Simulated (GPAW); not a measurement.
The system is HfC.

```
Hf C
1.0
     3.34287    0.00000    0.00000
    -1.67143    2.89501    0.00000
     0.00000    0.00000    5.20271
Hf C
2 2
Direct
  0.33333 0.66667 0.25000
  0.66667 0.33333 0.75000
  0.00000 0.00000 0.50000
  0.00000 0.00000 0.00000
```

The cell comes from a database or a generator and needn't be the stable form of this composition.

```yaml
Program: GPAW 26.7.0
Task: relaxation of cell and atoms
Functional: PBEsol
Dispersion: D3(BJ)
Potentials_or_basis: PAW data sets generated in the run's folder for this functional
Cutoff: 800 eV
Basis: pw
k_mesh: 6 × 6 × 4
Occupations: fermi-dirac, width 0.05 eV
Spin: no spin polarisation
```

At the start: pressure -10.9 GPa; volume 12.59 Å³/atom.

How do energy, volume and symmetry change on relaxing?

Over 8 steps the energy falls by 21.5 meV/atom and the volume is 12.04 Å³/atom (-4.4 %); space group P6_3/mmc (No. 194, to 0.05 Å).

The path:
```
step  energy change (eV)  largest force (eV/Å)  pressure (GPa)  volume (Å³)
   1              0.0000                0.0000          -10.91        50.35
   2             -0.0293                0.0000           -8.86        49.89
   3             -0.0823                0.0000            0.77        47.98
   4             -0.0830                0.0000            0.27        48.07
   5             -0.0843                0.0000           -0.31        48.18
   6             -0.0855                0.0000           -0.60        48.24
   7             -0.0858                0.0000           -0.34        48.20
   8             -0.0859                0.0000           -0.06        48.15
```

Final structure:
```cif
data_structure
_symmetry_space_group_name_H-M 'P 1'
_symmetry_Int_Tables_number 1
_cell_length_a 3.2736
_cell_length_b 3.2736
_cell_length_c 5.1878
_cell_angle_alpha 90.000
_cell_angle_beta 90.000
_cell_angle_gamma 120.000
_cell_volume 48.15
loop_
_atom_site_label
_atom_site_type_symbol
_atom_site_fract_x
_atom_site_fract_y
_atom_site_fract_z
_atom_site_occupancy
Hf1 Hf 0.33333 0.66667 0.25000 1
Hf2 Hf 0.66667 0.33333 0.75000 1
C1 C 0.00000 0.00000 0.50000 1
C2 C 0.00000 0.00000 0.00000 1
```

Caveat: the k mesh is coarse (spacing up to 0.36 Å⁻¹), so the values aren't converged; the real-space grid changes only in steps as the cell moves; pairwise dispersion overbinds metals, which lowers pressure and volume.

Timing: the PBEsol+D3(BJ) cell relaxation behind this (4 atoms in its input) took 4.6 min (wall time) on one thread of Arm Neoverse V1. The host was shared, so the time is rough.
